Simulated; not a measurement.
# ZnO: rattled cells

This session takes ZnO and sets out to compute energies and forces of randomly disturbed cells.

Computed with an electronic-structure code (DFT PBE, scalar-relativistic, plane waves, PAW, unless a step's input says otherwise).

### Step 1. The structure to begin with

The structure is hexagonal, space group P6_3mc (No. 186). The conventional cell has a = 3.249 Å, b = 3.249 Å, c = 5.204 Å, α = 90.00°, β = 90.00°, γ = 120.00°. Zn (site symmetry 3m) is surrounded by 4 O at 1.97 to 1.99 Å. O (site symmetry 3m) is surrounded by 4 Zn at 1.97 to 1.99 Å.

As a file:

```xyz
4
Lattice="3.2494 0.0000 0.0000 -1.6247 2.8141 0.0000 0.0000 0.0000 5.2038" Properties=species:S:1:pos:R:3 pbc="T T T"
Zn    0.0000    1.8760    0.0000
Zn    1.6247    0.9380    2.6019
O     0.0000    1.8760    1.9884
O     1.6247    0.9380    4.5903
```

Source of the structure: the Crystallography Open Database.

### Step 2. A first look at the start

Input file input.yaml:

```yaml
crystal:
  lattice:
    - [3.2493987239, 0.0, 0.0]
    - [-1.6246993619, 2.8140618419, 0.0]
    - [0.0, 0.0, 5.2038]
  atoms:
    - { symbol: Zn, position: [0.3333333333, 0.6666666667, 0.0] }
    - { symbol: Zn, position: [0.6666666667, 0.3333333333, 0.5] }
    - { symbol: O, position: [0.3333333333, 0.6666666667, 0.3821] }
    - { symbol: O, position: [0.6666666667, 0.3333333333, 0.8821] }
basis:
  ecutwfc: 350.0
kpoints:
  mp_grid: { grid: [6, 6, 4] }
hamiltonian:
  xc: pbe
scf:
  occupations: { method: gaussian, width: 0.1 }
output:
  forces: true
  stress: true
  eigenvalues: true
```

The run is started by

```
dft run input.yaml --threads 1 --pin off --max-ram 2560MiB --backend cpu --events-out ev --progress --plain --runs-dir out
```

The log of the run, shortened:

```text
Warning: basis.ecutwfc = 350 eV is below the records' recommended 420 eV, and the density's cutoff is lower with it unless basis.ecutrho_ratio is high enough to keep the records' density cutoff: compare with a run at a higher cutoff
Warning: RAYON_NUM_THREADS=1 ignored (pool sized by the plan → 1); use --threads N
[...]
Pseudopotentials: kind: paw
Pseudopotential: Zn, paw, valence charge 12, recommended cutoff 420 eV (normal), Zn.paw
Pseudopotential: O, paw, valence charge 6, recommended cutoff 420 eV (normal), O.paw
Functional definition: PBE
[...]
Crystal: 4 atoms, lattice volume = 47.584 Å³
Basis set: ecut = 350 eV, 699 PW (Γ), exchange–correlation on 40×40×64 points (8 copies of the dense FFT grid, shifted against one another)
Bands: 22, of which v1, the nominal top of the filled ones, is band 18 counted from 1 (17 counted from 0)
Symmetry: 12 space group operations
Space group: P63mc (ITA 186), of the structure as read, at distance tolerance 3.6e-5 Å
k-points: 21 of 144 (time reversal used)
[...]
SCF iter   1: F=—  HF=-7773.462674 eV  |F-HF|=—  |Δ(HF+E_count)|=         —  Δρ=5.00e-3  dr2=2.12e-3  ethr=1.77e-3  ⟨swp⟩=5.3  Hψ=1956  notcnv=0
[...]
SCF iter   6: F=-7773.465882 eV  HF=-7773.465882 eV  |F-HF|=2.35e-8  |Δ(HF+E_count)|=   6.45e-7  Δρ=7.65e-6  dr2=2.44e-8  ethr=2.78e-10  ⟨swp⟩=5.0  Hψ=1999  notcnv=0
[...]
SCF converged after 6 iterations
Free energy (F): -7773.465882 eV
[...]
E sigma→0 (E₀):  -7773.465882 eV
Fermi energy:    7.636634 eV
[...]
--- Forces (eV/Å), atoms counted from 1 ---
  atom   1  Zn     0.00000000     0.00000000     0.03471044
  atom   2  Zn    -0.00000000    -0.00000000     0.03471044
  atom   3  O     -0.00000000     0.00000000    -0.03468729
  atom   4  O      0.00000000    -0.00000000    -0.03468729
[...]
--- Stress (GPa, compression-positive) ---
        4.418348      -0.000000      -0.000000
       -0.000000       4.418348       0.000000
       -0.000000      -0.000000       4.606368
  P = ⅓ Tr σ = 4.4810 GPa (44.810 kbar)
--- Band table (eV; the first three rows and the last of 21) ---
  k-point 0: bands = ["-10.8602", "-10.1296", "1.5159", "1.5159", "1.6011", "1.6367", "1.6988", "1.6988", "2.6978", "2.6978", "2.9094", "2.9094", "3.1956", "6.4489", "6.4489", "7.1404", "7.2369", "7.2369", "8.0278", "12.4391", "15.4797", "20.1059"]
[...]
```

Run time: 2.7 s. Hardware: 1 thread of Arm Neoverse V1, shared host; peak memory 0.28 GiB.

No relaxation comes first: the listed cell is the starting point.

### Step 3. The reference: the undisturbed cell on the scan's mesh

Changes to input.yaml since step 2:

```diff
@@ -17,3 +17,3 @@
 scf:
-  occupations: { method: gaussian, width: 0.1 }
+  occupations: { method: gaussian, width: 0.05 }
 output:
```

The run is started by

```
dft run input.yaml --threads 1 --pin off --max-ram 2560MiB --backend cpu --events-out ev --progress --plain --runs-dir out
```

The log of the run, shortened:

```text
Warning: basis.ecutwfc = 350 eV is below the records' recommended 420 eV, and the density's cutoff is lower with it unless basis.ecutrho_ratio is high enough to keep the records' density cutoff: compare with a run at a higher cutoff
Warning: RAYON_NUM_THREADS=1 ignored (pool sized by the plan → 1); use --threads N
[...]
[... 4 set-up lines as earlier in the session ...]
[...]
Crystal: 4 atoms, lattice volume = 47.584 Å³
Basis set: ecut = 350 eV, 699 PW (Γ), exchange–correlation on 40×40×64 points (8 copies of the dense FFT grid, shifted against one another)
Bands: 22, of which v1, the nominal top of the filled ones, is band 18 counted from 1 (17 counted from 0)
[... 2 set-up lines as earlier in the session ...]
k-points: 21 of 144 (time reversal used)
[...]
SCF iter   6: F=-7773.465882 eV  HF=-7773.465882 eV  |F-HF|=2.36e-8  |Δ(HF+E_count)|=   6.50e-7  Δρ=7.56e-6  dr2=2.39e-8  ethr=2.78e-10  ⟨swp⟩=5.0  Hψ=1997  notcnv=0
[...]
SCF converged after 6 iterations
Free energy (F): -7773.465882 eV
[...]
E sigma→0 (E₀):  -7773.465882 eV
Fermi energy:    7.633467 eV
[...]
--- Forces (eV/Å), atoms counted from 1 ---
  atom   1  Zn     0.00000000     0.00000000     0.03471084
  atom   2  Zn    -0.00000000    -0.00000000     0.03471084
  atom   3  O     -0.00000000     0.00000000    -0.03468740
  atom   4  O      0.00000000     0.00000000    -0.03468740
[...]
--- Stress (GPa, compression-positive) ---
        4.418334      -0.000000      -0.000000
       -0.000000       4.418334      -0.000000
       -0.000000      -0.000000       4.606353
  P = ⅓ Tr σ = 4.4810 GPa (44.810 kbar)
--- Band table (eV; the first three rows and the last of 21) ---
  k-point 0: bands = ["-10.8602", "-10.1296", "1.5159", "1.5159", "1.6011", "1.6367", "1.6988", "1.6988", "2.6978", "2.6978", "2.9094", "2.9094", "3.1956", "6.4489", "6.4489", "7.1404", "7.2369", "7.2369", "8.0278", "12.4391", "15.4797", "20.1059"]
[...]
```

Wall time 2.3 s (1 thread of Arm Neoverse V1, shared host); peak memory 0.28 GiB.

Reference values: F = -7773.4659 eV; pressure 4.48 GPa; largest force 0.035 eV/Å; gap on the mesh 0.79 eV.

### Step 4. Setting up rattled cells

All atoms are moved at random with no net shift, in some cells together with a random strain.

### Step 5. Point rms move = 0.147 Å

Input file input.yaml:

```yaml
crystal:
  lattice:
    - [3.2493987239, 0.0, 0.0]
    - [-1.6246993619, 2.8140618419, 0.0]
    - [0.0, 0.0, 5.2038]
  atoms:
    - { symbol: Zn, position: [0.3580931681, 0.7123292082, -0.0219035908] }
    - { symbol: Zn, position: [0.6783381131, 0.2953573786, 0.4925008655] }
    - { symbol: O, position: [0.3121291681, 0.6701845353, 0.4133882533] }
    - { symbol: O, position: [0.6514395507, 0.3221288778, 0.8802144721] }
basis:
  ecutwfc: 350.0
kpoints:
  mp_grid: { grid: [6, 6, 4] }
hamiltonian:
  xc: pbe
scf:
  occupations: { method: gaussian, width: 0.05 }
output:
  forces: true
  stress: true
  eigenvalues: true
```

The run is started by

```
dft run input.yaml --threads 1 --pin off --max-ram 2560MiB --backend cpu --events-out ev --progress --plain --runs-dir out
```

The log of the run, shortened:

```text
Warning: basis.ecutwfc = 350 eV is below the records' recommended 420 eV, and the density's cutoff is lower with it unless basis.ecutrho_ratio is high enough to keep the records' density cutoff: compare with a run at a higher cutoff
Warning: RAYON_NUM_THREADS=1 ignored (pool sized by the plan → 1); use --threads N
[...]
[... 4 set-up lines as earlier in the session ...]
[...]
Crystal: 4 atoms, lattice volume = 47.584 Å³
Basis set: ecut = 350 eV, 699 PW (Γ), exchange–correlation on 40×40×64 points (8 copies of the dense FFT grid, shifted against one another)
Bands: 22, of which v1, the nominal top of the filled ones, is band 18 counted from 1 (17 counted from 0)
Symmetry: 1 space group operations
Space group: P1 (ITA 1), of the structure as read, at distance tolerance 3.6e-5 Å
k-points: 76 of 144 (time reversal used)
[...]
SCF iter   7: F=-7772.920621 eV  HF=-7772.920621 eV  |F-HF|=7.09e-9  |Δ(HF+E_count)|=   9.39e-8  Δρ=1.16e-5  dr2=5.15e-8  ethr=2.78e-10  ⟨swp⟩=5.0  Hψ=7094  notcnv=0
[...]
SCF converged after 7 iterations
Free energy (F): -7772.920621 eV
[...]
E sigma→0 (E₀):  -7772.920621 eV
Fermi energy:    7.819166 eV
[...]
--- Forces (eV/Å), atoms counted from 1 ---
  atom   1  Zn    -0.11915583    -2.28588393     1.05683162
  atom   2  Zn    -1.06380394     1.08484058     0.29535019
  atom   3  O      1.10579433    -0.98838030    -1.52867098
  atom   4  O      0.07717621     2.18945188     0.17647767
[...]
--- Stress (GPa, compression-positive) ---
        3.831857       4.888401      -1.420026
        4.888401      25.328405      -2.165120
       -1.420026      -2.165119       3.106367
  P = ⅓ Tr σ = 10.7555 GPa (107.555 kbar)
--- Band table (eV; the first three rows and the last of 76) ---
  k-point 0: bands = ["-11.0280", "-10.2282", "0.9972", "1.2676", "1.3063", "1.4952", "1.6099", "2.1254", "2.4634", "2.5078", "2.8836", "2.9260", "3.2532", "6.3854", "6.7634", "6.8932", "7.2409", "7.4098", "8.2284", "12.3822", "15.3273", "19.6140"]
[...]
```

It took 7.2 s on 1 thread of Arm Neoverse V1, shared host; peak memory 0.34 GiB.

### Step 6. Point rms move = 0.535 Å

Input file input.yaml:

```yaml
crystal:
  lattice:
    - [3.2493987239, 0.0, 0.0]
    - [-1.6246993619, 2.8140618419, 0.0]
    - [0.0, 0.0, 5.2038]
  atoms:
    - { symbol: Zn, position: [0.2027438961, 0.4399716239, -0.0714224906] }
    - { symbol: Zn, position: [0.8715048928, 0.4805883708, 0.505301497] }
    - { symbol: O, position: [0.3167797687, 0.6535744914, 0.4111572356] }
    - { symbol: O, position: [0.6089714424, 0.4258655139, 0.919163758] }
basis:
  ecutwfc: 350.0
kpoints:
  mp_grid: { grid: [6, 6, 4] }
hamiltonian:
  xc: pbe
scf:
  occupations: { method: gaussian, width: 0.05 }
output:
  forces: true
  stress: true
  eigenvalues: true
```

The run is started by

```
dft run input.yaml --threads 1 --pin off --max-ram 2560MiB --backend cpu --events-out ev --progress --plain --runs-dir out
```

The log of the run, shortened:

```text
[...]
SCF converged after 9 iterations
Free energy (F): -7761.770809 eV
[...]
E sigma→0 (E₀):  -7761.770809 eV
Fermi energy:    8.339519 eV
[...]
--- Forces (eV/Å), atoms counted from 1 ---
  atom   1  Zn   -32.65003761     0.96906432     2.57305195
  atom   2  Zn   -28.20363797   -11.11254621     9.75803113
  atom   3  O     27.58161267    11.16995861   -10.67516703
  atom   4  O     33.27225563    -1.02643323    -1.65586630
[...]
--- Stress (GPa, compression-positive) ---
      247.252570      39.860369     -49.414263
       39.860366      19.972355     -19.599603
      -49.414265     -19.599605      27.306902
  P = ⅓ Tr σ = 98.1773 GPa (981.773 kbar)
--- Band table (eV; the first three rows and the last of 76) ---
  k-point 0: bands = ["-12.8531", "-11.6238", "-0.7564", "-0.2921", "-0.2210", "-0.1032", "0.0311", "0.2804", "1.0014", "1.2470", "1.7065", "1.7442", "2.8689", "4.4452", "5.7361", "6.7606", "7.1521", "7.5502", "9.1288", "12.3620", "14.9264", "19.4761"]
[...]
```

Wall time 8.3 s (1 thread of Arm Neoverse V1, shared host); peak memory 0.34 GiB.

### Step 7. At rms move = 0.480 Å

Input file input.yaml:

```yaml
crystal:
  lattice:
    - [3.1218956829, -0.1371042935, 0.0376108267]
    - [-1.6796836426, 2.8216800412, 0.1163401956]
    - [0.0602324419, 0.2499130295, 5.2769322776]
  atoms:
    - { symbol: Zn, position: [0.3918163924, 0.564879288, 0.0123048691] }
    - { symbol: Zn, position: [0.7914901124, 0.3114935718, 0.5021889266] }
    - { symbol: O, position: [0.3125788822, 0.8111804454, 0.3811774472] }
    - { symbol: O, position: [0.504114613, 0.3124466948, 0.8685287571] }
basis:
  ecutwfc: 350.0
kpoints:
  mp_grid: { grid: [6, 6, 4] }
hamiltonian:
  xc: pbe
scf:
  occupations: { method: gaussian, width: 0.05 }
output:
  forces: true
  stress: true
  eigenvalues: true
```

The run is started by

```
dft run input.yaml --threads 1 --pin off --max-ram 2560MiB --backend cpu --events-out ev --progress --plain --runs-dir out
```

The log of the run, shortened:

```text
[...]
SCF converged after 8 iterations
Free energy (F): -7765.408641 eV
[...]
E sigma→0 (E₀):  -7765.408641 eV
Fermi energy:    8.937925 eV
[...]
--- Forces (eV/Å), atoms counted from 1 ---
  atom   1  Zn   -20.04365772    20.56915686    20.57448029
  atom   2  Zn    -1.88922458    -1.79561451     4.04849541
  atom   3  O      1.88146122     1.20195532    -4.56907751
  atom   4  O     20.05142132   -19.97549572   -20.05387847
[...]
--- Stress (GPa, compression-positive) ---
       72.966565     -25.392778     -54.478560
      -25.392779     100.709477      48.339839
      -54.478558      48.339836      60.937267
  P = ⅓ Tr σ = 78.2044 GPa (782.044 kbar)
--- Band table (eV; the first three rows and the last of 76) ---
  k-point 0: bands = ["-11.5161", "-10.6485", "-0.3665", "0.0341", "0.5313", "0.9158", "1.1788", "2.0148", "2.1682", "2.6290", "2.7925", "2.8754", "4.4707", "6.4743", "7.1458", "7.4953", "7.8312", "8.3395", "9.5364", "13.7726", "15.4182", "20.8972"]
[...]
```

Wall time 6.6 s (1 thread of Arm Neoverse V1, shared host); peak memory 0.34 GiB.

### Step 8. Point rms move = 0.178 Å

Input file input.yaml:

```yaml
crystal:
  lattice:
    - [3.2493987239, 0.0, 0.0]
    - [-1.6246993619, 2.8140618419, 0.0]
    - [0.0, 0.0, 5.2038]
  atoms:
    - { symbol: Zn, position: [0.3798588898, 0.6526680773, 0.0026980997] }
    - { symbol: Zn, position: [0.6301469091, 0.3746689739, 0.5025462935] }
    - { symbol: O, position: [0.2955324334, 0.6067717661, 0.3910956661] }
    - { symbol: O, position: [0.6944617677, 0.3658911826, 0.8678599407] }
basis:
  ecutwfc: 350.0
kpoints:
  mp_grid: { grid: [6, 6, 4] }
hamiltonian:
  xc: pbe
scf:
  occupations: { method: gaussian, width: 0.05 }
output:
  forces: true
  stress: true
  eigenvalues: true
```

The run is started by

```
dft run input.yaml --threads 1 --pin off --max-ram 2560MiB --backend cpu --events-out ev --progress --plain --runs-dir out
```

The log of the run, shortened:

```text
Warning: basis.ecutwfc = 350 eV is below the records' recommended 420 eV, and the density's cutoff is lower with it unless basis.ecutrho_ratio is high enough to keep the records' density cutoff: compare with a run at a higher cutoff
Warning: RAYON_NUM_THREADS=1 ignored (pool sized by the plan → 1); use --threads N
[...]
[... 4 set-up lines as earlier in the session ...]
[...]
Crystal: 4 atoms, lattice volume = 47.584 Å³
Basis set: ecut = 350 eV, 699 PW (Γ), exchange–correlation on 40×40×64 points (8 copies of the dense FFT grid, shifted against one another)
Bands: 22, of which v1, the nominal top of the filled ones, is band 18 counted from 1 (17 counted from 0)
[... 2 set-up lines as earlier in the session ...]
k-points: 76 of 144 (time reversal used)
[...]
SCF iter   7: F=-7772.732563 eV  HF=-7772.732563 eV  |F-HF|=2.53e-9  |Δ(HF+E_count)|=   3.74e-8  Δρ=8.54e-6  dr2=3.27e-8  ethr=2.78e-10  ⟨swp⟩=4.0  Hψ=5929  notcnv=0
[...]
SCF converged after 7 iterations
Free energy (F): -7772.732563 eV
[...]
E sigma→0 (E₀):  -7772.732563 eV
Fermi energy:    7.744678 eV
[...]
--- Forces (eV/Å), atoms counted from 1 ---
  atom   1  Zn    -1.59367838     0.86689922     0.48365849
  atom   2  Zn     3.60610040    -1.89141215     0.74370138
  atom   3  O     -3.49270628     2.06062745    -2.01902664
  atom   4  O      1.48028800    -1.03612598     0.79169439
[...]
--- Stress (GPa, compression-positive) ---
       25.097911     -11.387524       4.651974
      -11.387525       1.593737      -1.615692
        4.651974      -1.615691      10.095134
  P = ⅓ Tr σ = 12.2623 GPa (122.623 kbar)
--- Band table (eV; the first three rows and the last of 76) ---
  k-point 0: bands = ["-11.0155", "-10.2586", "0.9748", "1.2925", "1.4278", "1.5054", "1.6985", "1.8263", "2.5262", "2.6230", "2.7184", "2.7825", "3.1660", "6.0425", "6.6986", "6.9984", "7.2767", "7.3511", "8.1383", "12.5280", "15.3628", "19.6225"]
[...]
```

It took 6.3 s on 1 thread of Arm Neoverse V1, shared host; peak memory 0.34 GiB.

### Step 9. Point rms move = 0.046 Å

Input file input.yaml:

```yaml
crystal:
  lattice:
    - [3.2145727825, -0.0071725687, 0.1203262151]
    - [-1.6134980179, 2.7226397594, -0.0127923472]
    - [0.192698284, 0.0875986302, 4.93138984]
  atoms:
    - { symbol: Zn, position: [0.326381346, 0.6717465741, -0.0033853096] }
    - { symbol: Zn, position: [0.6753032651, 0.3221290407, 0.5027675713] }
    - { symbol: O, position: [0.3465871214, 0.6783377364, 0.3844435871] }
    - { symbol: O, position: [0.6517282675, 0.3277866487, 0.8803741512] }
basis:
  ecutwfc: 350.0
kpoints:
  mp_grid: { grid: [6, 6, 4] }
hamiltonian:
  xc: pbe
scf:
  occupations: { method: gaussian, width: 0.05 }
output:
  forces: true
  stress: true
  eigenvalues: true
```

The run is started by

```
dft run input.yaml --threads 1 --pin off --max-ram 2560MiB --backend cpu --events-out ev --progress --plain --runs-dir out
```

The log of the run, shortened:

```text
Warning: basis.ecutwfc = 350 eV is below the records' recommended 420 eV, and the density's cutoff is lower with it unless basis.ecutrho_ratio is high enough to keep the records' density cutoff: compare with a run at a higher cutoff
Warning: RAYON_NUM_THREADS=1 ignored (pool sized by the plan → 1); use --threads N
[...]
[... 4 set-up lines as earlier in the session ...]
[...]
Crystal: 4 atoms, lattice volume = 43.027 Å³
Basis set: ecut = 350 eV, 637 PW (Γ), exchange–correlation on 40×40×64 points (8 copies of the dense FFT grid, shifted against one another)
Bands: 22, of which v1, the nominal top of the filled ones, is band 18 counted from 1 (17 counted from 0)
[... 1 set-up line as earlier in the session ...]
Space group: P1 (ITA 1), of the structure as read, at distance tolerance 3.5e-5 Å
k-points: 76 of 144 (time reversal used)
[...]
SCF iter   7: F=-7772.934229 eV  HF=-7772.934229 eV  |F-HF|=4.71e-9  |Δ(HF+E_count)|=   1.02e-7  Δρ=7.04e-6  dr2=1.14e-8  ethr=2.78e-10  ⟨swp⟩=4.0  Hψ=5847  notcnv=0
[...]
SCF converged after 7 iterations
Free energy (F): -7772.934229 eV
[...]
E sigma→0 (E₀):  -7772.934229 eV
Fermi energy:    9.338068 eV
[...]
--- Forces (eV/Å), atoms counted from 1 ---
  atom   1  Zn    -0.39905861    -0.90718405     0.10275054
  atom   2  Zn    -0.62601056     0.62538466    -0.84447218
  atom   3  O      0.62094128    -0.68823991    -0.06035608
  atom   4  O      0.40413389     0.97003639     0.80204050
[...]
--- Stress (GPa, compression-positive) ---
       14.459630       0.754232      -4.658334
        0.754232      28.075869      -1.183871
       -4.658335      -1.183871      30.357013
  P = ⅓ Tr σ = 24.2975 GPa (242.975 kbar)
--- Band table (eV; the first three rows and the last of 76) ---
  k-point 0: bands = ["-10.1528", "-9.1561", "2.3924", "2.4751", "2.5657", "2.6854", "2.8526", "2.8752", "4.0096", "4.0449", "4.3044", "4.3477", "4.6494", "7.7907", "7.8769", "8.5956", "8.8202", "8.9074", "9.7687", "14.3203", "17.6455", "21.5837"]
[...]
```

Wall time 6 s (1 thread of Arm Neoverse V1, shared host); peak memory 0.33 GiB.

### Step 10. All points together

The scan, with free energies counted from the undisturbed cell:

```csv
rms move (Å),ΔE (meV/atom),largest force (eV/Å),shortest distance (Å),pressure (GPa),gap on the mesh (eV)
0.000,0.0,0.03,1.97,4.5,0.79
0.046,132.9,1.32,1.85,24.3,0.86
0.147,136.3,2.52,1.79,10.8,0.82
0.178,183.3,4.53,1.71,12.3,0.79
0.480,2014.3,35.33,1.34,78.2,1.20
0.535,2923.8,33.33,1.34,98.2,1.58
```

### Step 11. Results

```
      quantity                                      value
costliest cell  2923.8 meV/atom at an rms move of 0.535 Å
```

**Reading.** Cutoff, mesh or smearing here differ from converged choices, so read the numbers with care. The cost runs from 132.9 to 2923.8 meV/atom. Energy over the square of the rms move lies between 5.8 and 62.5 eV/Å² per atom; a harmonic solid under isotropic random moves would keep it roughly constant, while strain and close contacts change it. The gap on the mesh stays between 0.79 and 1.58 eV. In some runs cutoff or mesh lie under the advised values, so their numbers carry a basis error. Where forces pass 15 eV/Å atoms stand far too close, the PAW spheres overlap strongly and those numbers are rough.
